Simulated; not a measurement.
## LiAsF6: consecutive steps of a trajectory

These are results of DFT PBE, scalar-relativistic, plane waves, PAW, not measurements. Settings: plane waves to 420 eV, k-mesh 2×2×2 (shifted by 0.5, 0.5, 0.5 steps), Fermi–Dirac smearing 0.039 eV. The mesh is coarse. No spin polarisation.

16 atoms, starting at 1.01 times the perfect crystal's volume (space group R-3, the cell as given, not relaxed at this level); Langevin thermostat at 450 K (friction 0.005 fs⁻¹), fixed cell; 44 steps of 1.5 fs. The run is short and not equilibrated.

Positions in Å, velocities in 0.01 Å/fs, forces in eV/Å; dE is the potential energy from the first frame shown.

```xyz
16
Lattice="4.9025 0.0000 0.0000 0.0000 2.8305 -4.3384 0.0000 5.6609 4.3384" Properties=species:S:1:pos:R:3:v100:R:3:forces:R:3 pbc="T T T" time_fs=22.50 dE_eV=0.0000 T_K=191
Li   -0.0217    2.8105    1.9857    0.1908    0.0287   -0.5018    0.1331   -0.0604    0.2697
Li    2.2760    1.3513   -2.2536   -0.6538    0.4619    0.1753    0.5280    0.4190    0.0835
As    0.0008   -0.0511   -0.0488   -0.0841    0.0311   -0.1803   -0.3564    0.3166    0.7030
As    2.4746    4.2956    0.0084    0.2255    0.1709    0.1970    0.4073   -0.4261    1.1428
F     0.7682    4.3376    3.3085    0.3518   -0.4547    0.1900   -0.8309    0.1853    0.7559
F     3.0956    2.9822   -0.9721    0.1823    0.2262    0.0704   -0.2637    0.1404   -0.1440
F     3.3613    5.4757   -0.9327    0.2435    0.3154    0.2805   -0.1556   -0.1284   -0.1079
F     0.8913    1.0536   -1.1097   -0.0129   -0.4132   -0.2214   -0.6776    0.3925    0.4973
F     1.0306    4.4694   -0.9317   -0.1277    0.2756   -0.1425   -0.0986   -0.2655   -0.4310
F     3.4549    5.7077    3.3192    0.3114   -0.2860   -0.0614    0.3231    0.0665   -0.2222
F     1.6625    3.1094    1.0808    0.3061    0.2806    0.4098    0.1622    0.2573   -0.5397
F     3.9802    7.3366    1.0275    0.0459   -0.1188   -0.0056    0.8187    0.2357   -0.4844
F     3.8934    4.1134    1.0909   -0.1738    0.4949    0.2625   -0.4039    0.4277   -0.4341
F     1.3374    2.8133   -3.2495   -0.0151    0.3829    0.4922    0.3202   -0.5114   -0.0881
F     4.3005    4.1723   -3.3957    0.1581   -0.4789   -0.6770   -0.0524   -0.5296   -0.6487
F     1.8458    5.6006    1.0447   -0.0519   -0.1390   -0.0725    0.1469   -0.5195   -0.3523
16
Lattice="4.9025 0.0000 0.0000 0.0000 2.8305 -4.3384 0.0000 5.6609 4.3384" Properties=species:S:1:pos:R:3:v100:R:3:forces:R:3 pbc="T T T" time_fs=24.00 dE_eV=-0.0012 T_K=197
Li   -0.0188    2.8108    1.9782    0.2030    0.0064   -0.4947    0.1261   -0.0655    0.2841
Li    2.2663    1.3593   -2.2508   -0.6445    0.5954    0.2049    0.5528    0.4025    0.0331
As   -0.0003   -0.0505   -0.0516   -0.0615    0.0474   -0.1903   -0.1537    0.0609    0.8169
As    2.4779    4.2979    0.0114    0.2156    0.1343    0.1904    0.2526   -0.3549    0.9802
F     0.7722    4.3312    3.3118    0.1724   -0.3999    0.2550   -0.8517    0.2619    0.7876
F     3.0977    2.9861   -0.9716    0.1076    0.2920    0.0085   -0.2607    0.1256   -0.1332
F     3.3653    5.4797   -0.9287    0.2958    0.2249    0.2559   -0.1717   -0.1582   -0.1197
F     0.8899    1.0481   -1.1130   -0.1645   -0.3183   -0.2237   -0.6405    0.4283    0.4794
F     1.0287    4.4733   -0.9346   -0.1162    0.2501   -0.2397    0.0425   -0.3114   -0.3338
F     3.4602    5.7032    3.3183    0.3825   -0.3134   -0.0679    0.2047    0.0752   -0.3065
F     1.6677    3.1141    1.0869    0.3841    0.3435    0.4013    0.1394    0.2190   -0.5719
F     3.9814    7.3356    1.0279    0.1071   -0.0104    0.0526    0.8191    0.2457   -0.4839
F     3.8908    4.1213    1.0951   -0.1805    0.5580    0.3020   -0.3180    0.3758   -0.4065
F     1.3380    2.8188   -3.2425    0.0940    0.3470    0.4361    0.2476   -0.5283   -0.1953
F     4.3022    4.1647   -3.4063    0.0749   -0.5252   -0.7348   -0.1154   -0.3510   -0.5443
F     1.8457    5.5981    1.0434    0.0372   -0.1907   -0.0960    0.1263   -0.4256   -0.2862
16
Lattice="4.9025 0.0000 0.0000 0.0000 2.8305 -4.3384 0.0000 5.6609 4.3384" Properties=species:S:1:pos:R:3:v100:R:3:forces:R:3 pbc="T T T" time_fs=25.50 dE_eV=-0.0029 T_K=196
Li   -0.0155    2.8107    1.9724    0.2295   -0.0198   -0.2741    0.1168   -0.0676    0.2938
Li    2.2567    1.3697   -2.2467   -0.6276    0.7967    0.3356    0.5754    0.3763   -0.0201
As   -0.0014   -0.0497   -0.0543   -0.0878    0.0552   -0.1772    0.0619   -0.1846    0.9285
As    2.4812    4.2998    0.0143    0.2295    0.1241    0.1974    0.1187   -0.2705    0.8154
F     0.7746    4.3254    3.3158    0.1534   -0.3722    0.2711   -0.8555    0.3231    0.8041
F     3.0993    2.9902   -0.9714    0.0967    0.2558    0.0083   -0.2487    0.0987   -0.1249
F     3.3697    5.4830   -0.9252    0.2894    0.2051    0.2116   -0.1884   -0.1834   -0.1311
F     0.8870    1.0436   -1.1167   -0.2300   -0.2847   -0.2618   -0.5899    0.4629    0.4583
F     1.0278    4.4765   -0.9386   -0.0038    0.1755   -0.2932    0.1682   -0.3502   -0.2396
F     3.4664    5.6989    3.3172    0.4446   -0.2566   -0.0762    0.0587    0.0853   -0.4065
F     1.6734    3.1193    1.0924    0.3760    0.3536    0.3271    0.1050    0.1649   -0.5913
F     3.9835    7.3361    1.0275    0.1772    0.0731   -0.1063    0.8034    0.2347   -0.4652
F     3.8881    4.1302    1.0994   -0.1733    0.6236    0.2776   -0.2230    0.3129   -0.3784
F     1.3393    2.8234   -3.2360    0.0864    0.2718    0.4308    0.1753   -0.5344   -0.3025
F     4.3034    4.1569   -3.4170    0.0785   -0.5070   -0.6875   -0.1752   -0.1563   -0.4268
F     1.8466    5.5948    1.0423    0.0783   -0.2487   -0.0551    0.0973   -0.3118   -0.2136
16
Lattice="4.9025 0.0000 0.0000 0.0000 2.8305 -4.3384 0.0000 5.6609 4.3384" Properties=species:S:1:pos:R:3:v100:R:3:forces:R:3 pbc="T T T" time_fs=27.00 dE_eV=-0.0030 T_K=207
Li   -0.0109    2.8098    1.9698    0.3853   -0.0992   -0.0806    0.1032   -0.0659    0.2959
Li    2.2489    1.3831   -2.2420   -0.4093    0.9870    0.2868    0.5882    0.3398   -0.0676
As   -0.0025   -0.0493   -0.0568   -0.0581   -0.0075   -0.1454    0.2763   -0.3985    1.0111
As    2.4848    4.3018    0.0174    0.2453    0.1418    0.2156   -0.0264   -0.1895    0.6431
F     0.7770    4.3206    3.3201    0.1645   -0.2717    0.3018   -0.8524    0.3661    0.8096
F     3.1004    2.9946   -0.9711    0.0594    0.3236    0.0400   -0.2303    0.0630   -0.1244
F     3.3737    5.4862   -0.9219    0.2362    0.2247    0.2168   -0.1999   -0.2041   -0.1447
F     0.8826    1.0393   -1.1203   -0.3444   -0.2806   -0.2196   -0.5228    0.5012    0.4266
F     1.0273    4.4793   -0.9440   -0.0493    0.1934   -0.4170    0.2898   -0.3857   -0.1395
F     3.4729    5.6957    3.3162    0.4125   -0.1825   -0.0642   -0.0993    0.0899   -0.5133
F     1.6791    3.1245    1.0975    0.3854    0.3385    0.3565    0.0654    0.1087   -0.6083
F     3.9867    7.3374    1.0260    0.2532    0.1050   -0.0915    0.7676    0.1993   -0.4263
F     3.8846    4.1394    1.1035   -0.2884    0.5979    0.2692   -0.1049    0.2430   -0.3372
F     1.3401    2.8277   -3.2298    0.0157    0.2945    0.3917    0.1246   -0.5377   -0.3945
F     4.3045    4.1490   -3.4277    0.0630   -0.5356   -0.7278   -0.2385    0.0515   -0.2967
F     1.8479    5.5911    1.0410    0.0958   -0.2371   -0.1077    0.0596   -0.1809   -0.1337
16
Lattice="4.9025 0.0000 0.0000 0.0000 2.8305 -4.3384 0.0000 5.6609 4.3384" Properties=species:S:1:pos:R:3:v100:R:3:forces:R:3 pbc="T T T" time_fs=28.50 dE_eV=-0.0018 T_K=220
Li   -0.0048    2.8076    1.9697    0.4245   -0.1940    0.0764    0.0855   -0.0600    0.2894
Li    2.2439    1.3986   -2.2383   -0.2633    1.0713    0.1988    0.5858    0.2972   -0.0989
As   -0.0036   -0.0496   -0.0585   -0.0764   -0.0378   -0.0879    0.4714   -0.5731    1.0496
As    2.4883    4.3039    0.0204    0.2205    0.1380    0.1906   -0.1803   -0.1132    0.4582
F     0.7788    4.3173    3.3257    0.0826   -0.1591    0.4401   -0.8343    0.3718    0.7925
F     3.1009    2.9989   -0.9707    0.0009    0.2517    0.0042   -0.2066    0.0257   -0.1287
F     3.3775    5.4893   -0.9189    0.2793    0.1914    0.1824   -0.2111   -0.2210   -0.1597
F     0.8772    1.0354   -1.1236   -0.3760   -0.2350   -0.2222   -0.4398    0.5419    0.3812
F     1.0267    4.4812   -0.9507   -0.0288    0.0610   -0.4790    0.4111   -0.4141   -0.0321
F     3.4790    5.6925    3.3151    0.4023   -0.2380   -0.0892   -0.2539    0.0854   -0.6133
F     1.6857    3.1298    1.1022    0.4875    0.3669    0.2690    0.0078    0.0445   -0.6163
F     3.9914    7.3390    1.0251    0.3678    0.1091   -0.0233    0.7155    0.1472   -0.3788
F     3.8794    4.1488    1.1076   -0.4006    0.6536    0.2778    0.0462    0.1671   -0.2815
F     1.3404    2.8323   -3.2247    0.0142    0.3140    0.2858    0.1019   -0.5418   -0.4606
F     4.3052    4.1404   -3.4389    0.0234   -0.6040   -0.7693   -0.3116    0.2847   -0.1441
F     1.8491    5.5873    1.0397    0.0615   -0.2671   -0.0632    0.0125   -0.0423   -0.0567
16
Lattice="4.9025 0.0000 0.0000 0.0000 2.8305 -4.3384 0.0000 5.6609 4.3384" Properties=species:S:1:pos:R:3:v100:R:3:forces:R:3 pbc="T T T" time_fs=30.00 dE_eV=0.0010 T_K=205
Li    0.0014    2.8048    1.9720    0.4092   -0.1689    0.2184    0.0690   -0.0517    0.2765
Li    2.2419    1.4151   -2.2356   -0.0090    1.1313    0.1519    0.5699    0.2508   -0.1147
As   -0.0043   -0.0506   -0.0597   -0.0192   -0.0909   -0.0673    0.6563   -0.7061    1.0454
As    2.4916    4.3059    0.0231    0.2142    0.1286    0.1626   -0.3129   -0.0514    0.2809
F     0.7801    4.3146    3.3326    0.0867   -0.2065    0.4898   -0.8030    0.3532    0.7555
F     3.1009    3.0023   -0.9700   -0.0018    0.1971    0.0961   -0.1783   -0.0067   -0.1390
F     3.3817    5.4924   -0.9163    0.2722    0.2108    0.1751   -0.2261   -0.2385   -0.1737
F     0.8716    1.0321   -1.1263   -0.3667   -0.2043   -0.1468   -0.3474    0.5774    0.3263
F     1.0269    4.4815   -0.9578    0.0606   -0.0209   -0.4640    0.5074   -0.4301    0.0606
F     3.4854    5.6897    3.3133    0.4371   -0.1347   -0.1565   -0.4005    0.0732   -0.7028
F     1.6930    3.1347    1.1061    0.4886    0.2768    0.2546   -0.0638   -0.0254   -0.6114
F     3.9974    7.3408    1.0243    0.4331    0.1297   -0.0889    0.6477    0.0806   -0.3200
F     3.8736    4.1581    1.1109   -0.3692    0.5805    0.1648    0.2163    0.0923   -0.2151
F     1.3410    2.8367   -3.2209    0.0655    0.2735    0.2083    0.0941   -0.5444   -0.5059
F     4.3057    4.1318   -3.4505    0.0423   -0.5375   -0.7620   -0.3894    0.5267    0.0232
F     1.8499    5.5829    1.0387    0.0496   -0.3108   -0.0752   -0.0391    0.1001    0.0144
16
Lattice="4.9025 0.0000 0.0000 0.0000 2.8305 -4.3384 0.0000 5.6609 4.3384" Properties=species:S:1:pos:R:3:v100:R:3:forces:R:3 pbc="T T T" time_fs=31.50 dE_eV=0.0059 T_K=188
Li    0.0084    2.8013    1.9757    0.5100   -0.3025    0.2761    0.0526   -0.0402    0.2598
Li    2.2428    1.4316   -2.2337    0.1337    1.0576    0.1006    0.5444    0.2028   -0.1178
As   -0.0045   -0.0517   -0.0607   -0.0075   -0.0605   -0.0655    0.8021   -0.8048    1.0213
As    2.4948    4.3078    0.0250    0.2079    0.1297    0.0873   -0.4264   -0.0158    0.1369
F     0.7807    4.3122    3.3408   -0.0057   -0.1139    0.5945   -0.7605    0.3154    0.7006
F     3.1009    3.0041   -0.9682    0.0147    0.0520    0.1440   -0.1499   -0.0302   -0.1569
F     3.3853    5.4955   -0.9143    0.2085    0.2091    0.0788   -0.2395   -0.2587   -0.1867
F     0.8658    1.0290   -1.1286   -0.4071   -0.2149   -0.1593   -0.2416    0.6197    0.2551
F     1.0278    4.4811   -0.9654    0.0585   -0.0348   -0.5379    0.5860   -0.4428    0.1421
F     3.4914    5.6873    3.3107    0.3631   -0.1832   -0.1822   -0.5294    0.0581   -0.7774
F     1.7002    3.1381    1.1095    0.4722    0.1725    0.1948   -0.1280   -0.0781   -0.6110
F     4.0036    7.3427    1.0225    0.3905    0.1160   -0.1399    0.5730    0.0094   -0.2499
F     3.8685    4.1671    1.1135   -0.2927    0.6275    0.1900    0.3743    0.0241   -0.1542
F     1.3420    2.8403   -3.2189    0.0672    0.2130    0.0671    0.0946   -0.5419   -0.5301
F     4.3059    4.1245   -3.4618   -0.0141   -0.4219   -0.7403   -0.4605    0.7471    0.1870
F     1.8502    5.5784    1.0373   -0.0117   -0.2943   -0.1091   -0.0909    0.2359    0.0814
```

**Question.** What is the next frame? The thermostat's random kicks make it one of many possible.

**Answer.**
```xyz
16
Lattice="4.9025 0.0000 0.0000 0.0000 2.8305 -4.3384 0.0000 5.6609 4.3384" Properties=species:S:1:pos:R:3:v100:R:3:forces:R:3 pbc="T T T" time_fs=33.00 dE_eV=0.0110 T_K=181
Li    0.0162    2.7966    1.9807    0.5389   -0.3242    0.3879    0.0348   -0.0256    0.2402
Li    2.2461    1.4476   -2.2325    0.2950    1.0722    0.0716    0.5097    0.1542   -0.1094
As   -0.0049   -0.0531   -0.0612   -0.0493   -0.1191   -0.0016    0.9256   -0.8501    0.9715
As    2.4976    4.3094    0.0262    0.1693    0.0835    0.0727   -0.5152    0.0001    0.0128
F     0.7806    4.3113    3.3498   -0.0006   -0.0035    0.6020   -0.7039    0.2488    0.6270
F     3.1010    3.0047   -0.9666   -0.0051    0.0229    0.0715   -0.1243   -0.0406   -0.1693
F     3.3883    5.4980   -0.9140    0.1879    0.1214   -0.0273   -0.2531   -0.2799   -0.1925
F     0.8592    1.0270   -1.1303   -0.4722   -0.0536   -0.0708   -0.1316    0.6595    0.1789
F     1.0289    4.4800   -0.9734    0.0910   -0.1129   -0.5333    0.6517   -0.4520    0.2165
F     3.4971    5.6847    3.3074    0.3845   -0.1740   -0.2656   -0.6454    0.0445   -0.8368
F     1.7071    3.1403    1.1120    0.4403    0.1215    0.1434   -0.1862   -0.1212   -0.6117
F     4.0094    7.3443    1.0198    0.3753    0.0965   -0.2194    0.4914   -0.0667   -0.1666
F     3.8638    4.1763    1.1163   -0.3290    0.5893    0.1796    0.5158   -0.0396   -0.1077
F     1.3430    2.8433   -3.2182    0.0714    0.1926    0.0164    0.0988   -0.5351   -0.5363
F     4.3056    4.1188   -3.4727   -0.0331   -0.3331   -0.7057   -0.5264    0.9400    0.3434
F     1.8496    5.5735    1.0355   -0.0708   -0.3520   -0.1174   -0.1411    0.3637    0.1399
```

Wall-clock times with 16 atoms in the input: PBE single point, 2 s; PBE dynamics run, 47 s. They ran on 4 threads (processor not recorded). Launch command: `dft run input.yaml --threads 4 --pin off --max-ram 5120MiB --backend cpu --events-out ev --progress --plain --runs-dir out`. The times give a sense of scale, and aren't a controlled comparison. The program was a development build.
